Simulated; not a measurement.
# Ca3PbO: properties at the relaxed cell

One table from this session's results is given with a row withheld; the runs are named, their logs left out.

Computed with an electronic-structure code (DFT PBE, scalar-relativistic, plane waves, PAW, unless a step's input says otherwise).

1 further run of the same task is left out (set aside as unsound or not needed).

### The structure to begin with

Symmetry: Pm-3m, No. 221, cubic system. The conventional cell has a = 4.873 Å, b = 4.873 Å, c = 4.873 Å, α = 90.00°, β = 90.00°, γ = 90.00°. Around Ca (site symmetry 4/mmm) lie 2 O at 2.44 Å. Pb (site symmetry m-3m) has 12 Ca at 3.45 Å as nearest neighbours. Around O (site symmetry m-3m) lie 6 Ca at 2.44 Å.

Coordinates:

```xyz
5
Lattice="4.8730 0.0000 0.0000 0.0000 4.8730 0.0000 0.0000 0.0000 4.8730" Properties=species:S:1:pos:R:3 pbc="T T T"
Ca    0.0000    2.4365    2.4365
Ca    2.4365    0.0000    2.4365
Ca    2.4365    2.4365    0.0000
Pb    0.0000    0.0000    0.0000
O     2.4365    2.4365    2.4365
```

This cell was relaxed beforehand with the same method: volume 23.14 Å³/atom, gap on the mesh none (metal).

Set-up of the first run:

The input, input.yaml:

```yaml
crystal:
  lattice:
    - [4.8729514924, 0.0, 0.0]
    - [0.0, 4.8729514924, 0.0]
    - [0.0, 0.0, 4.8729514924]
  atoms:
    - { symbol: Ca, position: [0.0, 0.5, 0.5] }
    - { symbol: Ca, position: [0.5, 0.0, 0.5] }
    - { symbol: Ca, position: [0.5, 0.5, 0.0] }
    - { symbol: Pb, position: [0.0, 0.0, 0.0] }
    - { symbol: O, position: [0.5, 0.5, 0.5] }
basis:
  ecutwfc: 420
kpoints:
  mp_grid: { grid: [8, 8, 8] }
  band_path:
    path:
      - [[0.0, 0.0, 0.0], [0.0, 0.5, 0.0], [0.5, 0.5, 0.0], [0.0, 0.0, 0.0], [0.5, 0.5, 0.5], [0.0, 0.5, 0.0]]
      - [[0.5, 0.5, 0.5], [0.5, 0.5, 0.0]]
    npoints: 14
hamiltonian:
  xc: pbe
scf:
  occupations: { method: gaussian, width: 0.1 }
  n_extra_bands: 12
output:
  forces: true
  stress: true
  eigenvalues: true
  populations: true
  dos: { projected: true, de: 0.02, nscf_kmesh: { grid: [12, 12, 12] } }
  bader: true
  write_density: true
  write_potential: true
  elf: true
  volumetric_format: npy
```

Started as:

```console
> dft run input.yaml --threads 2 --pin off --max-ram 5120MiB --backend cpu --events-out ev --progress --plain --runs-dir out
```

Steps of the session up to this table: Bands, states and charges; The cell as listed, for comparison; Point at V/V0 = 0.97; Volume × 1.03; Volume × 0.94; The cell scaled to 1.06 of its volume; Volume × 0.91; Point at V/V0 = 1.10; The cell scaled to 0.88 of its volume.

One table of the session follows, with a row left open; its other results are not shown here.

It belongs to the step «Energy against volume». 

```
volume (Å³/atom)  energy above the lowest point (meV/atom)  pressure (GPa)
          20.365                                      67.6            8.72
          21.059                                      35.9            5.98
          21.754                                      15.1            3.67
          22.448                                       3.6            1.69
          23.142                                       0.0            0.01
          23.837                                       3.1           -1.42
          24.531                                         ?               ?
          25.457                                      31.3           -3.99
```

**Question.** Estimate the row for volume (Å³/atom) = 24.531.

Worked estimate for «energy above the lowest point (meV/atom)». A straight line through the neighbours (23.837, 3.1) and (25.457, 31.3) gives 3.1 + (31.3 − 3.1) × (24.531 − 23.837) / (25.457 − 23.837) = 15.2; a parabola fitted to 3 rows on both sides gives 11.6.

**Answer.** energy above the lowest point (meV/atom): 12.0; pressure (GPa): -2.64. In «energy above the lowest point (meV/atom)» the line misses by +3.2 and the parabola by -0.4.

Wall times with 5 atoms in the input, where recorded: PBE single point (9 runs), 6.8 to 65 s each on 2 threads (processor not recorded); PBE cell relaxation, 16 s on 2 threads of Arm Neoverse V1. This isn't a like-for-like benchmark. Some hosts were shared, so the times are rough. The program was a development build.
